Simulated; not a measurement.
ScAs:

```
As Sc
1.0
     0.00000    2.73200    2.73200
     2.73200    0.00000    2.73200
     2.73200    2.73200    0.00000
As Sc
1 1
Direct
  0.50000 0.50000 0.50000
  0.00000 0.00000 0.00000
```

| Item | Value |
| --- | --- |
| Program | unnamed code |
| Task | single point |
| Functional | PBE |
| Potentials or basis | built-in PAW |
| Cutoff | 420 eV (not typed: the program's choice for these potentials) |
| k mesh | 8 × 8 × 8 |
| Occupations | fermi-dirac, width 0.05 eV |
| Spin | no spin polarisation |

On this cell: pressure 1.0 GPa; largest force zero by symmetry; band gap on the k mesh none (metal or under the smearing width).

The same run follows on a disturbed copy (atoms moved at random, drawn with an rms of 0.05 Å):

```
As Sc
1.0
     0.00000    2.73200    2.73200
     2.73200    0.00000    2.73200
     2.73200    2.73200    0.00000
As Sc
1 1
Direct
  0.48742 0.50239 0.50138
  0.01640 0.99181 0.99242
```

Question: What changes?

Answer: The energy (extrapolated to zero smearing) moves by +12.2 meV/atom; pressure 1.3 GPa; largest force 0.530 eV/Å; band gap on the k mesh none (metal or under the smearing width).

Forces on the atoms (eV/Å):
```
As  -0.310  0.317  0.291
Sc   0.310 -0.317 -0.291
```

Stress tensor (GPa, compression positive):
```
 1.30  0.15  0.14
 0.15  1.31 -0.15
 0.14 -0.15  1.26
```

Time and hardware: of two timed runs behind this (PBE single point; inputs of 2 atoms), the shorter took 1.8 s of wall time and the longer 16 s, on one thread of Intel Xeon at 2.3 GHz. Launch command: `dft run input.yaml --threads 1 --pin off --max-ram 3584MiB --backend cpu --events-out ev --progress --plain --runs-dir out`. The hosts were shared, and the program was a development build.
